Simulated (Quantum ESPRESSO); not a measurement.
# Grüneisen parameters and expansion of LiH (Fm-3m), part 4 of 8

Which modes of LiH drive its thermal expansion?

Experimental results on record:
- heat capacity C_P per formula unit 28.1 J/mol/K and bulk modulus 33.7 GPa near room temperature (given in “High-Throughput Prediction of Finite-Temperature Properties using the Quasi-Harmonic Approximation”, 2016, arXiv:1603.06924)

Quantum ESPRESSO 7.5; DFT LDA, scalar-relativistic, plane waves, GBRV ultrasoft pseudopotentials.

So far. Step 3 (Relaxation): After the last step pw.x solved the final cell once more on a basis chosen for it, which moves the energy without moving the atoms. Step 4 (Ground state at this cell): On a basis chosen for the relaxed cell the pressure is -0.058 GPa, small enough for phonons.

The database entry behind the starting cell differs from later determinations by our own check (the deuteride, about 0.2 % short), so it need not match the best structure at ambient conditions.

## (5) Zone-centre response

In a polar crystal the Born charges and ε∞ give the long-range dipole term that a finite supercell misses. They are those of this k-mesh and were not tested on a denser one; where the gap is small they converge slowly, and the LO modes with them.

The input, ph.in:

```
phonons
 &inputph
    prefix='x',
    outdir='./tmp',
    fildyn='x.dyn',
    tr2_ph=1.0d-18,
    epsil=.true.,
 /
0.000000000 0.000000000 0.000000000
```

The input, scf.in:

```
 &control
    calculation='scf',
    prefix='x',
    outdir='./tmp',
    pseudo_dir='./pseudo',
    tprnfor=.true.,
    tstress=.true.,
 /
 &system
    ibrav=0,
    nat=2,
    ntyp=2,
    ecutwfc=45.0,
    ecutrho=270.0,
    occupations='fixed',
    nbnd=4,
 /
 &electrons
    conv_thr=1.0d-12,
    mixing_beta=0.7,
    electron_maxstep=100,
 /
ATOMIC_SPECIES
 Li      6.9400  Li.upf
 H       1.0080  H.upf
CELL_PARAMETERS angstrom
     0.000000000    1.956127594    1.956127594
     1.956127594    0.000000000    1.956127594
     1.956127594    1.956127594    0.000000000
ATOMIC_POSITIONS crystal
 Li     0.000000000   0.000000000   0.000000000
 H      0.500000000   0.500000000   0.500000000
K_POINTS automatic
 8 8 8 0 0 0
```

The run is started by

```console
OMP_NUM_THREADS=1 mpirun -n 8 ph.x -nk 8 -in ph.in > ph.out
```

The program printed:

```text
[banner, memory and clock lines left out]
Program PHONON v.7.5

     ./tmp/x.save/

     IMPORTANT: XC functional enforced from input :
     Exchange-correlation= PZ
                           (   1   1   0   0   0   0   0)
     Any further DFT definition will be discarded
     Please, verify this is what you really want

     G-vector sticks info

     Reading collected, re-writing distributed wavefunctions in ./tmp/

     Number and degeneracy of irreps per q-point
       N         xq(1)         xq(2)         xq(3)   N irreps
       1   0.000000000   0.000000000   0.000000000       2
        3   3

     Calculation of q =    0.0000000   0.0000000   0.0000000

     phonons

     bravais-lattice index     =            0
     lattice parameter (alat)  =       5.2277  a.u.
     unit-cell volume          =     101.0225 (a.u.)^3
     number of atoms/cell      =            2
     number of atomic types    =            2
     kinetic-energy cut-off    =      45.0000  Ry
     charge density cut-off    =     270.0000  Ry
     convergence threshold     =      1.0E-18
     beta                      =       0.7000
     number of iterations used =            4
     Exchange-correlation= PZ
                           (   1   1   0   0   0   0   0)

     celldm(1)=    5.22770  celldm(2)=    0.00000  celldm(3)=    0.00000
     celldm(4)=    0.00000  celldm(5)=    0.00000  celldm(6)=    0.00000

     crystal axes: (cart. coord. in units of alat)
               a(1) = (  0.0000  0.7071  0.7071 )
               a(2) = (  0.7071  0.0000  0.7071 )
               a(3) = (  0.7071  0.7071  0.0000 )

     reciprocal axes: (cart. coord. in units 2 pi/alat)
               b(1) = ( -0.7071  0.7071  0.7071 )
               b(2) = (  0.7071 -0.7071  0.7071 )
               b(3) = (  0.7071  0.7071 -0.7071 )

     Atoms inside the unit cell:

     Cartesian axes

     site n.  atom      mass           positions (alat units)
        1  Li      6.9400   tau(    1) = (    0.00000    0.00000    0.00000  )
        2  H       1.0080   tau(    2) = (    0.70711    0.70711    0.70711  )

     Computing dynamical matrix for
                    q = (   0.0000000   0.0000000   0.0000000 )

     49 Sym.Ops. (with q -> -q+G )

     G cutoff =  186.9072  (   7631 G-vectors)     FFT grid: ( 27, 27, 27)
     G cutoff =  124.6048  (   4111 G-vectors)  smooth grid: ( 24, 24, 24)
     number of k points=    29
                       cart. coord. in units 2pi/alat
        k(    1) = (   0.0000000   0.0000000   0.0000000), wk =   0.0039062
        k(    2) = (   0.0883883   0.0883883  -0.0883883), wk =   0.0312500
        k(    3) = (   0.1767767   0.1767767  -0.1767767), wk =   0.0312500
        k(    4) = (   0.2651650   0.2651650  -0.2651650), wk =   0.0312500
        k(    5) = (  -0.3535534  -0.3535534   0.3535534), wk =   0.0156250
        k(    6) = (   0.1767767   0.0000000   0.0000000), wk =   0.0234375
        k(    7) = (   0.2651650   0.0883883  -0.0883883), wk =   0.0937500
        k(    8) = (   0.3535534   0.1767767  -0.1767767), wk =   0.0937500
        k(    9) = (  -0.2651650  -0.4419417   0.4419417), wk =   0.0937500
        k(   10) = (  -0.1767767  -0.3535534   0.3535534), wk =   0.0937500
        k(   11) = (  -0.0883883  -0.2651650   0.2651650), wk =   0.0937500
        k(   12) = (   0.0000000  -0.1767767   0.1767767), wk =   0.0468750
        k(   13) = (   0.3535534   0.0000000   0.0000000), wk =   0.0234375
        k(   14) = (   0.4419417   0.0883883  -0.0883883), wk =   0.0937500
        k(   15) = (  -0.1767767  -0.5303301   0.5303301), wk =   0.0937500
        k(   16) = (  -0.0883883  -0.4419417   0.4419417), wk =   0.0937500
[...]
k(   22) = (   0.3535534   0.1767767   0.0000000), wk =   0.0937500
        k(   23) = (  -0.2651650  -0.4419417   0.6187184), wk =   0.1875000
        k(   24) = (  -0.1767767  -0.3535534   0.5303301), wk =   0.0937500
        k(   25) = (  -0.1767767  -0.5303301   0.7071068), wk =   0.0937500
        k(   26) = (  -0.0883883  -0.4419417   0.6187184), wk =   0.1875000
        k(   27) = (   0.0000000  -0.3535534   0.5303301), wk =   0.0937500
        k(   28) = (  -0.7071068   0.1767767  -0.0000000), wk =   0.0468750
        k(   29) = (  -0.7071068   0.3535534   0.0000000), wk =   0.0234375

     PseudoPot. # 1 for Li read from file:
     ./pseudo/Li.upf
     Pseudo is Ultrasoft, Zval =  3.0
     Using radial grid of  751 points,  5 beta functions with:
                l(1) =   0
                l(2) =   0
                l(3) =   0
                l(4) =   1
                l(5) =   1
     Q(r) pseudized with 10 coefficients,  rinner =    1.150   1.150   1.150

     PseudoPot. # 2 for H  read from file:
     ./pseudo/H.upf
     Pseudo is Ultrasoft, Zval =  1.0
     Using radial grid of  615 points,  2 beta functions with:
                l(1) =   0
                l(2) =   0
     Q(r) pseudized with  8 coefficients,  rinner =    0.700

     Mode symmetry, O_h (m-3m)  point group:

     Electric field:
     Dielectric constant
     Born effective charges as d Force / d E

     Atomic displacements:
     There are    2 irreducible representations

     Representation     1      3 modes -  To be done

     Representation     2      3 modes -  To be done

     Alpha used in Ewald sum =   2.8000

     Electric Fields Calculation

      thresh= 1.000E-02 alpha_mix =  0.700 |ddv_scf|^2 =  3.662E-08

      thresh= 1.914E-05 alpha_mix =  0.700 |ddv_scf|^2 =  1.770E-09

      thresh= 4.207E-06 alpha_mix =  0.700 |ddv_scf|^2 =  1.244E-11

      thresh= 3.526E-07 alpha_mix =  0.700 |ddv_scf|^2 =  1.527E-14

      thresh= 1.236E-08 alpha_mix =  0.700 |ddv_scf|^2 =  9.805E-17

      thresh= 9.902E-10 alpha_mix =  0.700 |ddv_scf|^2 =  3.892E-19

     End of electric fields calculation

          Dielectric constant in cartesian axis

          (       5.198955790       0.000000000       0.000000000 )
          (      -0.000000000       5.198955790       0.000000000 )
          (       0.000000000       0.000000000       5.198955790 )

          Effective charges (d Force / dE) in cartesian axis without acoustic sum rule applied (asr)

           atom    1  Li    Mean Z*:        1.03009
      Ex  (        1.03009       -0.00000       -0.00000 )
      Ey  (       -0.00000        1.03009       -0.00000 )
      Ez  (       -0.00000       -0.00000        1.03009 )
           atom    2  H     Mean Z*:       -1.04508
      Ex  (       -1.04508        0.00000        0.00000 )
      Ey  (        0.00000       -1.04508        0.00000 )
      Ez  (        0.00000        0.00000       -1.04508 )

          Effective charges Sum: Mean:       -0.01499
             -0.01499       -0.00000        0.00000
              0.00000       -0.01499        0.00000
              0.00000        0.00000       -0.01499

          Effective charges (d Force / dE) in cartesian axis with asr applied:
           atom    1  Li    Mean Z*:        1.03758
      E*x (        1.03758       -0.00000       -0.00000 )
      E*y (       -0.00000        1.03758       -0.00000 )
      E*z (       -0.00000       -0.00000        1.03758 )
           atom    2  H     Mean Z*:       -1.03758
      E*x (       -1.03758        0.00000        0.00000 )
      E*y (        0.00000       -1.03758        0.00000 )
      E*z (        0.00000        0.00000       -1.03758 )

     Representation #   1 modes #   1   2   3

     Self-consistent Calculation

      thresh= 1.000E-02 alpha_mix =  0.700 |ddv_scf|^2 =  1.064E-08

      thresh= 1.031E-05 alpha_mix =  0.700 |ddv_scf|^2 =  4.472E-10

      thresh= 2.115E-06 alpha_mix =  0.700 |ddv_scf|^2 =  9.371E-13

      thresh= 9.680E-08 alpha_mix =  0.700 |ddv_scf|^2 =  3.013E-15

      thresh= 5.489E-09 alpha_mix =  0.700 |ddv_scf|^2 =  3.905E-17

      thresh= 6.249E-10 alpha_mix =  0.700 |ddv_scf|^2 =  2.515E-19

     End of self-consistent calculation

     Convergence has been achieved

     Representation #   2 modes #   4   5   6

     Self-consistent Calculation

      thresh= 1.000E-02 alpha_mix =  0.700 |ddv_scf|^2 =  4.219E-07

      thresh= 6.495E-05 alpha_mix =  0.700 |ddv_scf|^2 =  2.011E-08

      thresh= 1.418E-05 alpha_mix =  0.700 |ddv_scf|^2 =  2.330E-11

      thresh= 4.827E-07 alpha_mix =  0.700 |ddv_scf|^2 =  6.111E-14

      thresh= 2.472E-08 alpha_mix =  0.700 |ddv_scf|^2 =  1.645E-15

      thresh= 4.056E-09 alpha_mix =  0.700 |ddv_scf|^2 =  3.117E-18

      thresh= 1.765E-10 alpha_mix =  0.700 |ddv_scf|^2 =  7.966E-22

     End of self-consistent calculation

     Convergence has been achieved

     Number of q in the star =    1
     List of q in the star:
          1   0.000000000   0.000000000   0.000000000

          Dielectric constant in cartesian axis

          (       5.198955790       0.000000000       0.000000000 )
          (      -0.000000000       5.198955790       0.000000000 )
          (       0.000000000       0.000000000       5.198955790 )

          Effective charges (d Force / dE) in cartesian axis without acoustic sum rule applied (asr)

           atom    1  Li    Mean Z*:        1.03009
      Ex  (        1.03009       -0.00000       -0.00000 )
      Ey  (       -0.00000        1.03009       -0.00000 )
      Ez  (       -0.00000       -0.00000        1.03009 )
           atom    2  H     Mean Z*:       -1.04508
      Ex  (       -1.04508        0.00000        0.00000 )
      Ey  (        0.00000       -1.04508        0.00000 )
      Ez  (        0.00000        0.00000       -1.04508 )

          Effective charges Sum: Mean:       -0.01499
             -0.01499       -0.00000        0.00000
              0.00000       -0.01499        0.00000
              0.00000        0.00000       -0.01499

          Effective charges (d Force / dE) in cartesian axis with asr applied:
           atom    1  Li    Mean Z*:        1.03758
      E*x (        1.03758       -0.00000       -0.00000 )
      E*y (       -0.00000        1.03758       -0.00000 )
      E*z (       -0.00000       -0.00000        1.03758 )
           atom    2  H     Mean Z*:       -1.03758
      E*x (       -1.03758        0.00000        0.00000 )
      E*y (        0.00000       -1.03758        0.00000 )
      E*z (        0.00000        0.00000       -1.03758 )

     Diagonalizing the dynamical matrix

     q = (    0.000000000   0.000000000   0.000000000 )

 **************************************************************************
     freq (    1) =      -0.457291 [THz] =     -15.253599 [cm-1]
     freq (    2) =      -0.457291 [THz] =     -15.253599 [cm-1]
     freq (    3) =      -0.457291 [THz] =     -15.253599 [cm-1]
     freq (    4) =      19.350619 [THz] =     645.467171 [cm-1]
     freq (    5) =      19.350619 [THz] =     645.467171 [cm-1]
     freq (    6) =      19.350619 [THz] =     645.467171 [cm-1]
 **************************************************************************

     Mode symmetry, O_h (m-3m)  point group:

     freq (   1-   3) =        -15.3  [cm-1]   --> T_1u G_15  G_4- I
     freq (   4-   6) =        645.5  [cm-1]   --> T_1u G_15  G_4- I
```

Run time: 3.1 s. Hardware: 8 MPI ranks of Arm Neoverse V2, shared host.

Numbers from this step:

* Γ frequencies: -15.25, -15.25, -15.25, 645.5, 645.5, 645.5 cm⁻¹ (negative: imaginary)
* Γ symmetry: T_1u G_15 G_4- I, T_1u G_15 G_4- I, T_1u G_15 G_4- I, T_1u G_15 G_4- I, T_1u G_15 G_4- I, T_1u G_15 G_4- I

ε∞:

```
5.20 0.00 0.00
0.00 5.20 0.00
0.00 0.00 5.20
```

Born charge (rows field, columns displacement), before the sum rule (e), principal values of the symmetric part by kind of site:

```tsv
atom	atoms with these values	low	middle	high	mean
Li1	1	1.03	1.03	1.03	1.03
H2	1	-1.05	-1.05	-1.05	-1.05
```

In full for Li1:

```
1.03 0.00 0.00
0.00 1.03 0.00
0.00 0.00 1.03
```

The Born charges sum to zero within 0.015 e; the rest is removed before use. Acoustic frequencies in this log differ from zero by the error of the sum rule, which ph.x does not impose.

(Continued in part 5 of 8.)

[Logs are printed without paths, hosts, clocks, repeated set-up lines and the standing remarks that a program may print on its own settings, such as how far it seeks lower states.]

[Hosts, paths, dates, database ids (printed as entryN), source tags and the programs' standing remarks are cut or masked in the printed files.]

[A step with changed settings may run another functional than the one named; its input shows which.]

[Of the runs on displaced cells, only some may be shown.]
